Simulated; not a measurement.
Set up this calculation, as the native input.

- Task: band structure
- Functional: PBE
- Potentials or basis: built-in PAW
- Cutoff: 420 eV (not typed: the program's choice for these potentials)
- k mesh: 5 × 5 × 5
- Occupations: fermi-dirac, width 0.05 eV
- Spin: spin-orbit coupling, no magnetisation
- Path: [["G", "X", "S", "R", "A", "Z", "G", "Y", "X1", "A1", "T", "Y"], ["Z", "T"]]
- Points for each segment of the path: 14

Crystal: SnS.

```
Sn S
1.0
     2.07400   -5.74000    0.00000
     2.07400    5.74000    0.00000
     0.00000    0.00000    4.17700
Sn S
2 2
Direct
  0.12000 0.88000 0.75000
  0.88000 0.12000 0.25000
  0.34900 0.65100 0.75000
  0.65100 0.34900 0.25000
```

Measurements of this composition are mostly on another form, of space group No. 62.

The input as run:

input.yaml

```yaml
crystal:
  lattice:
    - [2.074, -5.74, 0.0]
    - [2.074, 5.74, 0.0]
    - [0.0, 0.0, 4.177]
  atoms:
    - { symbol: Sn, position: [0.12, 0.88, 0.75] }
    - { symbol: Sn, position: [0.88, 0.12, 0.25] }
    - { symbol: S, position: [0.349, 0.651, 0.75] }
    - { symbol: S, position: [0.651, 0.349, 0.25] }
hamiltonian:
  xc: pbe
  pseudopotentials: { kind: paw_fr }
magnetization:
  noncollinear: true
  spin_orbit: true
kpoints:
  mp_grid: { grid: [5, 5, 5] }
  band_path:
    path:
      - [[0.0, 0.0, 0.0], [0.2826387658, 0.2826387658, 0.0], [0.0, 0.5, 0.0], [0.0, 0.5, 0.5], [0.2826387658, 0.2826387658, 0.5], [0.0, 0.0, 0.5], [0.0, 0.0, 0.0], [-0.5, 0.5, 0.0], [-0.2826387658, 0.7173612342, 0.0], [-0.2826387658, 0.7173612342, 0.5], [-0.5, 0.5, 0.5], [-0.5, 0.5, 0.0]]
      - [[0.0, 0.0, 0.5], [-0.5, 0.5, 0.5]]
    npoints: 14
scf:
  occupations: { method: fermi_dirac, width: 0.05 }
  n_extra_bands: 10
output:
  forces: true
  stress: true
  eigenvalues: true
  fatbands: true
```

Potentials or basis: built-in PAW.

Command:

```sh
$ dft run input.yaml --threads 2 --pin off --max-ram 5632MiB --backend cpu --events-out ev --progress --plain --runs-dir out
```

It gave:

```json
{
 "Pressure": "-1.4 GPa",
 "Largest force": "0.426 eV/Å",
 "Band gap along the path": "0.62 eV, direct"
}
```

Caveat: the cell was measured hot, at 905 K.

Run time: 110 s on 2 threads of Intel(R) Xeon(R) Processor @ 2.70GHz (shared host), peak memory 1 GiB.
